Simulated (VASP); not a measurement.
Crystal: BiTeI.

```
Bi Te I
1.0
     4.27762    0.00000    0.00000
    -2.13881    3.70453    0.00000
     0.00000    0.00000    6.64862
Bi Te I
1 1 1
Direct
  0.00000 0.00000 0.92108
  0.66667 0.33333 0.66210
  0.33333 0.66667 0.23612
```

The cell is a database's computed one.

Base run:

```yaml
Program: VASP 6.6.1
Functional: HSE06
Potentials_or_basis: VASP PAW PBE potentials, release 64 (Bi_d, Te, I)
Cutoff: 520 eV
k_mesh: 6 × 6 × 3
Occupations: gaussian, width 0.03 eV
Spin: no spin polarisation
```

Its results: pressure 2.3 GPa.

**Question.** The run is repeated on the same cell with these changes: functional from HSE06 to PBEsol; k mesh from 6 × 6 × 3 to 9 × 9 × 4. What comes out?

**Answer.** Pressure 1.4 GPa.

Several settings changed at once, so the effect can't be laid on one alone.

Caveats: the PAW data sets were made with another functional, which shifts forces and pressure a little.

Wall-clock times with 3 atoms in the input: PBEsol band structure, 50 s; HSE06 band structure, 27 min. They ran on one MPI rank of Intel Xeon 6975P-C (Granite Rapids). Launch command: `mpirun -np 1 vasp_std > vasp.out`. Each time covers all that its run computed. The hosts were shared with other jobs.
